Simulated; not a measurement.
Wanted: the native input for a run.

* Task: band structure
* Functional: RPBE
* Potentials or basis: built-in PAW
* Cutoff: 420 eV (not typed: the program's choice for these potentials)
* k mesh: 5 × 5 × 3
* Occupations: fermi-dirac, width 0.05 eV
* Spin: no spin polarisation
* Path: [["G", "X", "M", "G", "Z", "R", "A", "Z"], ["X", "R"], ["M", "A"]]
* Points for each segment of the path: 14

ZrSnTe:

```
Te Sn Zr
1.0
     4.09708    0.00000    0.00000
     0.00000    4.09708    0.00000
     0.00000    0.00000    8.78584
Te Sn Zr
2 2 2
Direct
  0.00000 0.50000 0.38059
  0.50000 0.00000 0.61941
  0.50000 0.50000 0.00000
  0.00000 0.00000 0.00000
  0.00000 0.50000 0.73643
  0.50000 0.00000 0.26357
```

The cell comes from a database or a generator and needn't be the stable form of this composition.

The input as run:

input.yaml

```yaml
crystal:
  lattice:
    - [4.09707926, 0.0, 0.0]
    - [0.0, 4.09707926, 0.0]
    - [0.0, 0.0, 8.78583658]
  atoms:
    - { symbol: Te, position: [0.0, 0.5, 0.38058654] }
    - { symbol: Te, position: [0.5, 0.0, 0.61941346] }
    - { symbol: Sn, position: [0.5, 0.5, 0.0] }
    - { symbol: Sn, position: [0.0, 0.0, 0.0] }
    - { symbol: Zr, position: [0.0, 0.5, 0.73643463] }
    - { symbol: Zr, position: [0.5, 0.0, 0.26356537] }
hamiltonian:
  xc: rpbe
  pseudopotentials: { kind: paw }
kpoints:
  mp_grid: { grid: [5, 5, 3] }
  band_path:
    path:
      - [[0.0, 0.0, 0.0], [0.0, 0.5, 0.0], [0.5, 0.5, 0.0], [0.0, 0.0, 0.0], [0.0, 0.0, 0.5], [0.0, 0.5, 0.5], [0.5, 0.5, 0.5], [0.0, 0.0, 0.5]]
      - [[0.0, 0.5, 0.0], [0.0, 0.5, 0.5]]
      - [[0.5, 0.5, 0.0], [0.5, 0.5, 0.5]]
    npoints: 14
scf:
  occupations: { method: fermi_dirac, width: 0.05 }
  n_extra_bands: 15
output:
  forces: true
  stress: true
  eigenvalues: true
  fatbands: false
```

Potentials or basis: built-in PAW.

Run with:

```console
$ dft run input.yaml --threads 2 --pin off --max-ram 5632MiB --backend cpu --events-out ev --progress --plain --runs-dir out
```

Results of the run:

```
Pressure               : 2.4 GPa
Largest force          : 0.116 eV/Å
Band gap on the k mesh : none (metal or under the smearing width)
```

Caveat: spin-orbit coupling is left out, which moves the levels of the heavy elements; the PAW data sets come from PBE, with cores solved anew for the run's functional, which leaves a small shift of forces and pressure.

Run time: 17 s on 2 threads of Arm Neoverse V1, on a shared host, peak memory 0.76 GiB.
